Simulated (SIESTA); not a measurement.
**TePtSe in SIESTA: the effect of strain zz**

TePtSe:

```
CELL_PARAMETERS angstrom
3.90767 0.00000 0.00000
-1.95383 3.38414 0.00000
0.00000 0.00000 5.12872
ATOMIC_POSITIONS crystal
Pt 0.33333 0.66667 0.99249
Te 0.00000 0.00000 0.25261
Se 0.66667 0.33333 0.75490
```

The cell comes from a database or a generator and needn't be the stable form of this composition.

The cell isn't the ideal one: cell strained along z.

Alike in all runs:

| Item | Value |
| --- | --- |
| Program | SIESTA 5.4.2 |
| Task | band structure |
| Functional | PBEsol |
| Potentials or basis | PseudoDojo 0.4 standard (PBEsol files) |
| Basis | DZP (energy shift 0.003 Ry; two zetas on semicore shells) |
| Grid cutoff | 800 Ry |
| Energy shift | 0.003 Ry |
| k mesh | 8 × 8 × 5 |
| Occupations | fermi-dirac, width 0.05 eV |
| Spin | no spin polarisation |

One run gave: pressure 2.2 GPa; largest force 0.88 eV/Å. Which strain zz did it use?
A. 0
B. -0.02
C. -0.04
D. 0.04
E. 0.02

B.

| strain zz | pressure (GPa) | largest force (eV/Å) |
| --- | --- | --- |
| -0.04 | 4.3 | 1.25 |
| -0.02 | 2.2 | 0.88 |
| 0 | 0.4 | 0.54 |
| 0.02 | -1.3 | 0.22 |
| 0.04 | -3.0 | 0.19 |

Caveats: short orbitals over semicore shells can move pressures by several GPa; the basis of atomic orbitals isn't converged, which shifts pressures, moduli and gaps.

Time and hardware: 5 timed runs behind this (PBEsol band structure; inputs of 3 atoms) took 76 s to 1.8 min of wall time each (median 85 s), on one thread of Intel Xeon 6975P-C (Granite Rapids). Launch command of the longest: `siesta < TePtSe.fdf > TePtSe.out 2>&1`. The hosts were shared, so the times are rough.
